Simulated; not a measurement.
GaN: stiffness from a series of strains

```
CELL_PARAMETERS angstrom
0.00000 1.99250 1.99250
1.99250 0.00000 1.99250
1.99250 1.99250 0.00000
ATOMIC_POSITIONS crystal
Ga 0.50000 0.50000 0.50000
N 0.00000 0.00000 0.00000
```

Atoms are numbered in the order listed.

The conventional cell has a = 3.985 Å, b = 3.985 Å, c = 3.985 Å, α = 90.00°, β = 90.00°, γ = 90.00°. Ga (atom 1) is surrounded by 6 N at 1.99 Å. N (atom 2) is surrounded by 6 Ga at 1.99 Å.

The geometry is COD entry 1536825, unchecked; take it as a test cell.

These are results of DFT, PBEsol, all-electron LAPW, scalar-relativistic, not measurements.

Sampling and basis: a Γ-centred 13×13×13 k mesh, Fermi–Dirac smearing of 0.02 eV, basis error target 1 meV/atom, no spin polarisation.

The strain is applied along the Cartesian axes of the cell as listed (the other components stay zero). Fractional coordinates are held (clamped ions).

σ is the change of stress from the unstrained cell, whose pressure is 58.8 GPa (positive in compression); in σ tension is positive, so slopes are stress–strain coefficients at that pressure.

Only quantities that a quadratic follows smoothly over the whole series are listed; rougher ones are left out.

```tsv
εxx = εyy	σzz (GPa)	σxx (GPa)
-0.0300	-19.59	-39.71
-0.0200	-12.75	-24.97
-0.0100	-6.22	-11.79
0.0000	0.00	0.00
0.0100	5.93	10.53
0.0300	16.95	28.28
```

Fit the series and read off the stiffness at zero strain.

Least-squares fits y = p0 + p1 x + p2 x² to the rows give σzz (GPa): p1 = 609, p2 = -1500; σxx (GPa): p1 = 1130, p2 = -6400. So 2 C12 = 609 GPa and C11 + C12 = 1130 GPa.

One run, at εxx = εyy = 0.0200, is withheld. Predict its row.

The fits give 11.59, 20.09; the run gave 11.57, 19.92.

Run times: 7 timed runs behind this (inputs of 2 atoms) took 13 to 16 s of wall time each (median 14 s), on one thread of Arm Neoverse V2 or Intel Xeon 6975P-C (Granite Rapids). Launch command: `dft run input.yaml --threads 1 --pin off --max-ram 3072MiB --backend cpu --events-out ev --progress --plain --runs-dir out`. The hosts were shared with other jobs. The program was a development build.
